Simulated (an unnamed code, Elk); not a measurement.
**LaAg by two all-electron programs**

```yaml
crystal:
  lattice:
    - [3.76000, 0.00000, 0.00000]
    - [0.00000, 3.76000, 0.00000]
    - [0.00000, 0.00000, 3.76000]
  atoms:
    - { symbol: La, position: [0.50000, 0.50000, 0.50000] }
    - { symbol: Ag, position: [0.00000, 0.00000, 0.00000] }
```

Atoms are numbered in the order listed.

The cell is COD entry 9008798, as deposited and not checked against the literature; nothing was relaxed.

Spin–orbit coupling is left out, though it moves levels of the heavy atoms by tenths of an eV or more.

Levels of theory: DFT, PBE, all-electron LAPW, scalar-relativistic (unnamed code); DFT, PBE, all-electron APW+lo, Dirac cores, scalar-relativistic bands (Elk 11.2.3 with local patches).

For LAPW: a Γ-centred 9×9×9 k mesh, Fermi–Dirac smearing of 0.08 eV, basis error target 0.25 meV/atom, no spin polarisation. Elk uses a Γ-centred 8×8×8 k mesh, Fermi–Dirac smearing of 0.0272 eV, R·Kmax = 8 on the mean sphere radius, lmax = 10; local orbitals for empty d or f shells were added to the species files.

Levels are in eV from the Fermi level of each run, named by the unnamed code's filling and matched by band index.

```csv
quantity,unnamed code,Elk,difference
"third level below zero at M (0.500, 0.500, 0.000)",-4.972,-5.015,-0.043
"highest filled level at M (0.500, 0.500, 0.000)",-2.620,-2.677,-0.057
"lowest empty level at M (0.500, 0.500, 0.000)",0.894,0.847,-0.047
"third empty level at M (0.500, 0.500, 0.000)",0.915,0.866,-0.049
"third level below zero at R (0.500, 0.500, 0.500)",-1.728,-1.788,-0.060
"lowest empty level at R (0.500, 0.500, 0.500)",0.124,0.061,-0.063
"third level below zero at Γ (0.000, 0.000, 0.000)",-4.674,-4.722,-0.048
"lowest empty level at Γ (0.000, 0.000, 0.000)",0.197,0.145,-0.052
"third empty level at Γ (0.000, 0.000, 0.000)",1.610,1.562,-0.048
```

Question: How closely do the listed levels (all under 8 eV) agree, and where least?

Answer: On average within 52 meV; the largest difference is 63 meV, for the lowest empty level at R (0.500, 0.500, 0.500). Mesh, smearing or basis can differ between the runs, so the differences give a measure of numerical error and don't rank the programs.

Wall times with 2 atoms in the input: unnamed code, 30 s on one thread (processor not recorded). Some hosts were shared, so the times are rough. The unnamed code was a development build.
